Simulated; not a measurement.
# YbCu4Au

Computed with an electronic-structure code (plane waves, PAW, 420 eV cutoff): PBE, scalar-relativistic, no spin polarisation, 8×8×8 k-mesh, Gaussian smearing of 0.05 eV; PAW files: the program's generated set soft_2.

```yaml
crystal:
  lattice:
    - [0.00000, 3.57036, 3.57036]
    - [3.57036, 0.00000, 3.57036]
    - [3.57036, 3.57036, 0.00000]
  atoms:
    - { symbol: Au, position: [0.25000, 0.25000, 0.25000] }
    - { symbol: Cu, position: [0.62440, 0.12681, 0.62440] }
    - { symbol: Cu, position: [0.62440, 0.62440, 0.12681] }
    - { symbol: Cu, position: [0.62440, 0.62440, 0.62440] }
    - { symbol: Cu, position: [0.12681, 0.62440, 0.62440] }
    - { symbol: Yb, position: [0.00000, 0.00000, 0.00000] }
```

The chain of runs began from a structure of the Materials Project database, expanded in volume; all values here are this work's own. Such entries can be computed or ordered models and not known phases.

The cell is relaxed to zero pressure at this level.

Path: Γ–X–U | K–Γ–L–W–X, with Γ = (0.000, 0.000, 0.000), X = (-0.500, -0.500, 0.000), U = (-0.375, -0.375, 0.250), K = (-0.375, 0.000, 0.375), L = (0.000, 0.000, 0.500), W = (-0.500, -0.250, 0.250) in reciprocal vectors of the calculation's cell.

Levels between -5 and 3 eV from the Fermi level at the path's named points:
```tsv
point	below E_F (eV)	above E_F (eV)
Γ	-4.97 -4.97 -4.97 -4.90 -4.64 -4.64 -3.82 -3.82 -3.82 -3.58 -3.58 -3.55 -3.55 -3.55 -2.41 -2.41 -2.41 -2.33 -2.33 -2.30 -2.30 -2.30 -1.64 -1.64 -1.64 -0.77 -0.43 -0.43 -0.43 -0.34 -0.34 -0.34 -0.05 -0.05 -0.05	0.02 2.34 2.34 2.73
X	-4.73 -4.68 -4.68 -4.65 -4.12 -3.76 -3.48 -3.48 -3.43 -3.42 -3.19 -3.19 -3.09 -3.01 -3.01 -2.92 -2.55 -2.52 -2.52 -2.33 -2.30 -2.30 -2.19 -2.18 -1.43 -0.38 -0.38 -0.33 -0.33 -0.33 -0.32 -0.32 -0.01 -0.01	1.08
U and K	-4.98 -4.86 -4.63 -4.33 -4.20 -3.74 -3.60 -3.46 -3.45 -3.43 -3.23 -3.19 -3.15 -3.00 -2.92 -2.73 -2.65 -2.50 -2.39 -2.33 -2.31 -2.21 -2.12 -2.10 -1.86 -0.51 -0.39 -0.34 -0.33 -0.32 -0.32 -0.31 -0.08	0.12 2.61
L	-4.97 -4.64 -4.64 -3.96 -3.65 -3.65 -3.65 -3.34 -3.34 -3.31 -3.02 -3.02 -2.84 -2.84 -2.65 -2.53 -2.53 -2.44 -2.29 -2.29 -2.27 -2.27 -1.64 -0.72 -0.39 -0.39 -0.33 -0.33 -0.32 -0.32	0.14 0.34 0.34 2.47 2.47 2.62
W	-4.81 -4.65 -4.20 -4.03 -4.02 -3.58 -3.57 -3.54 -3.28 -3.23 -3.15 -3.04 -3.04 -3.02 -2.80 -2.58 -2.56 -2.48 -2.32 -2.29 -2.19 -2.00 -1.96 -1.86 -1.45 -0.36 -0.34 -0.33 -0.32 -0.31 -0.31 -0.30	1.59 2.45 2.85
```

Q: By these bands, is it a metal or an insulator, and if it has a gap, where are the band edges on this path?

A: A metal: bands cross the Fermi level.

With 119 valence electrons in the calculation's cell and no magnetic order, the bands, two electrons each, can't all be full or empty: band theory demands a metal. (Only strong correlation, outside this picture, could make a Mott insulator of it.)

Without a U the 4f levels of Yb lie too near the Fermi level, so their share of the states there, and what hangs on it, is overstated. No spin–orbit coupling, a notable omission for heavy elements. Spin polarisation wasn't allowed in this run, so with an open shell this may not be the ground state.

Time and hardware: the PBE single point behind this (6 atoms in its input) needed 57 s of wall time on 4 threads of Arm Neoverse V2, with a peak memory of 0.86 GiB. Command: `dft run input.yaml --threads 4 --pin off --max-ram 7168MiB --backend cpu --events-out ev --progress --plain --runs-dir out`. The host was shared, so the time is rough. The program was a development build.
